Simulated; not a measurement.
# ZnNi3C: single point with PBE

ZnNi3C:

```
Zn Ni C
1.0
     3.76625    0.00000    0.00000
     0.00000    3.76625    0.00000
     0.00000    0.00000    3.76625
Zn Ni C
1 3 1
Cartesian
  0.0000 0.0000 0.0000
  1.8831 0.0000 1.8831
  1.8831 1.8831 0.0000
  0.0000 1.8831 1.8831
  1.8831 1.8831 1.8831
```

The cell comes from a database or a generator and needn't be the stable form of this composition.

* Program: an electronic-structure code
* Task: single point
* Functional: PBE
* Potentials or basis: built-in PAW
* Cutoff: 420 eV (not typed: the program's choice for these potentials)
* k mesh: 6 × 6 × 6
* Occupations: fermi-dirac, width 0.05 eV
* Spin: collinear spin, ferromagnetic start
* Starting moments: [0.0, 0.5, 0.5, 0.5, 0.0] μB
* Fixed moment: 1.5 μB

```json
{
  "Pressure": "1.9 GPa",
  "Net moment": "1.50 μB per cell",
  "Absolute moment": "1.50 μB per cell",
  "Site moments": "Zn +0.01; Ni +0.40; C +0.13 μB"
}
```

Run time: 4.2 s on 2 threads of Arm Neoverse V1, with other jobs on the host, peak memory 0.38 GiB.

Caveat: the total moment is fixed, so each spin has its own Fermi level; the thresholds are loose for stress.
